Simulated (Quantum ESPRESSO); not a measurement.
Runs of Quantum ESPRESSO 7.5 on PbO (Litharge). Symmetry: P4/nmm, No. 129, tetragonal system. Conventional cell: a = 3.990 Å, b = 3.990 Å, c = 5.010 Å, α = 90.00°, β = 90.00°, γ = 90.00°. Pb (site symmetry 4mm) is surrounded by 4 O at 2.33 Å. O (site symmetry -4m2) has 4 Pb at 2.33 Å as nearest neighbours. 

```csv
level,ASE optimiser,rVV10 parameter b,dispersion computed by,gap on the mesh (eV),pressure (GPa),relaxed volume (Å³/atom),largest force (eV/Å)
PBEsol+rVV10,BFGS,6.3,-,0.76,-0.1,17.98,0.01
PBEsol+D4,BFGS,-,dftd4 4.3.1 through ASE,1.01,0.0,18.94,0.01
PBEsol+D3,BFGS,-,-,(a),0.0,19.15,0.01
PBEsol,BFGS,-,-,1.23,0.0,19.95,-
PBEsol+D3(BJ),FIRE,-,-,(b),-0.1,(c),-
```

Alike in all rows: task relaxation of cell and atoms; potentials or basis GBRV 1.5 PBEsol; no spin polarisation; cell relaxed; k mesh 6 × 6 × 5; cutoff (eV) 612; smearing fermi-dirac 0.05 eV.

Q: Estimate the missing entries.

A: (a) 1.06; (b) 0.95; (c) 18.60.

Caveats: spin-orbit coupling is left out, which as a rule narrows the gap of such compounds by several tenths of an eV; an odd mesh through Γ misses points on the zone boundary, where band edges often lie; rVV10's parameter b was fitted to another functional (some runs).

A k mesh can miss the band edges, and the runs leave out spin-orbit coupling on Pb.

Timing: 5 timed runs behind this (inputs of 4 atoms) took 3.5 to 15 min of wall time each (median 6.7 min), on 2 MPI ranks of Arm Neoverse V2. Among them: PBEsol cell relaxation, 3.5 min; PBEsol+D4 cell relaxation, 5.8 min; PBEsol+D3 cell relaxation, 7.3 min; PBEsol+D3(BJ) cell relaxation, 15 min. The times give a sense of scale, and aren't a controlled comparison. The hosts were shared with other jobs, which can slow a run.
